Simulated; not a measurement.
**Response of TlI to small distortions**

```yaml
crystal:
  lattice:
    - [4.19800, 0.00000, 0.00000]
    - [0.00000, 4.19800, 0.00000]
    - [0.00000, 0.00000, 4.19800]
  atoms:
    - { symbol: Tl, position: [0.00000, 0.00000, 0.00000] }
    - { symbol: I, position: [0.50000, 0.50000, 0.50000] }
```

Atom numbers follow the list: Tl1, I2.

The cell is COD entry 9008795, as deposited and not checked against the literature; nothing was relaxed.

Spin–orbit coupling is left out, though it moves levels of the heavy atoms by tenths of an eV or more.

These are results of DFT, PBE, all-electron PAW with datasets made for the crystal, scalar-relativistic, not measurements.

The runs use a Γ-centred 6×6×6 k mesh, Fermi–Dirac smearing of 0.01 eV, cutoff 240 eV (chosen by the program for this cell), no spin polarisation.

The unchanged cell is at 1.21 GPa, so energy changes include a term −P ΔV where the volume moves.

x, y and z are the Cartesian axes of the cell as listed; fractional coordinates follow a strain, and an engineering shear is twice the off-diagonal strain component.

Vzz stands for the principal value of largest size of the field-gradient tensor, whatever its axis.

No spin–orbit coupling: at heavy atoms the gradients can be off by tens of per cent for that reason.

**Question.** One change gave: energy change +1 meV/atom; stress change (xx, yy, zz, yz, xz, xy) 0.03, 0.03, 0.03, -0.12, -0.12, -0.12 GPa, compression positive; Vzz in 10²¹ V/m²: Tl1 0 → 2.72 (η = 0.00), I2 0 → -1.41 (η = 0.00); gap on the k mesh 1.62 → 1.53 eV. Which change was it?
A. equal xy, yz and zx engineering shear strains of +2 %
B. atom 2 (I) moved by (0.0173, 0.0173, 0.0173) Å
C. x and y strained by -1 %, z held

**Answer.** A. For x and y strained by -1 %, z held: energy change +7 meV/atom; stress change (xx, yy, zz, yz, xz, xy) 0.56, 0.56, 0.31, 0.00, 0.00, 0.00 GPa, compression positive; Vzz in 10²¹ V/m²: Tl1 0 → -0.21 (η = 0.00), I2 0 → 0.99 (η = 0.00); gap on the k mesh 1.62 → 1.53 eV. For atom 2 (I) moved by (0.0173, 0.0173, 0.0173) Å: energy change under 1 meV/atom; stress change (xx, yy, zz, yz, xz, xy) 0.00, 0.00, 0.00, 0.00, 0.00, 0.00 GPa, compression positive; Vzz in 10²¹ V/m²: Tl1 0 → -0.04 (η = 0.00), I2 0 → 0.01 (η = 0.00); gap on the k mesh 1.62 → 1.62 eV.

Timing: 4 timed runs behind this (inputs of 2 atoms) took 5 to 11 s of wall time each, on one thread (processor not recorded). The program was a development build.
